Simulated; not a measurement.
## Compressing Ti$_{2}$O: a fit and a missing row

Ti$_{2}$O, P-3m1, a = 2.994 Å, c = 4.887 Å. The structure is a COD entry; whether it is the stable form wasn't checked. The program: PBE+U, PAW, 420 eV, Γ-centred 18×18×10 mesh on 3 atoms, Gaussian smearing 0.10 eV; U_eff Ti 4.00 eV; no spin polarisation. Shape and atoms are relaxed at each volume; pressure is positive in compression.

```
V (Å³/atom) P (GPa)
     11.131        ?
     11.510    19.33
     11.890    11.83
     12.269     5.43
     12.648     0.00
     13.028    -4.61
     13.407    -8.50
     13.913   -12.67
```

Problem. Take V0 = 12.648 Å³/atom, fit the third-order Birch–Murnaghan form to the other rows, and predict the missing pressure.

Solution. With the Eulerian strain f = ½[(V0/V)^(2/3) − 1] and y = P/[3f(1 + 2f)^(5/2)], the form is the line y = B0 + 1.5 B0 (B0′ − 4) f. Rows (f, y): 0.03244, 169.7; 0.02103, 169.2; 0.01024, 168.0; -0.00977, 165.2; -0.01905, 163.9; -0.03079, 160.8. Means f = 0.0006833, y = 166.13; Σ(Δf)² = 0.003003, ΣΔfΔy = 0.4152; the slope is their ratio. y = 166.0 + 138.3 f GPa, so B0 = 166.0 GPa and B0′ = 4 + 2 × (138.3)/(3 × 166.0) = 4.56. At V = 11.131, f = 0.04445, y = 172.15 and P = 28.40 GPa. The run gave 28.15 GPa, so the fit is 0.25 GPa too high, a small miss on the scale of the series.

Spin polarisation was left out, and a magnetic state may lie lower.

The miss at the smallest volume is small but systematic. The line lies above the computed y at both ends of the fitted range and below it at the four points between, so y(f) is concave, and extrapolating towards stronger compression should overshoot, as it does. This suggests a negative next-order term in the strain, though a volume-dependent basis error in the pressure could bend the curve in the same way. B0 is therefore fairly well determined, while B0′ is an average over the chosen strain window and would probably come out lower from the compressed rows alone.

The stiffening itself is ordinary: shorter contacts raise the Pauli repulsion between closed shells and the kinetic energy of the metallic Ti d electrons faster than bonding can compensate. In expansion these terms fade and the crystal softens, though the restoring tension still grows, reaching 12.67 GPa at the largest volume. The smooth curve gives no sign of an abrupt structural collapse in this range, but it can't exclude a transition to another phase. Nor does a volume fit reveal how the compression is shared between the layer planes and the stacking axis.

Wall times with 3 atoms in the input, where recorded: PBE+U cell relaxation, 34 s on 4 threads of Arm Neoverse V1; PBE+U fixed-volume relaxation (7 runs), 38 to 47 s each on one thread of Intel Xeon 6975P-C (Granite Rapids). Launch command of the longest: `dft run input.yaml --threads 1 --pin off --max-ram 2560MiB --backend cpu --events-out ev --progress --plain --runs-dir out`. The times give a sense of scale, and aren't a controlled comparison. The hosts were shared with other jobs. The program was a development build.
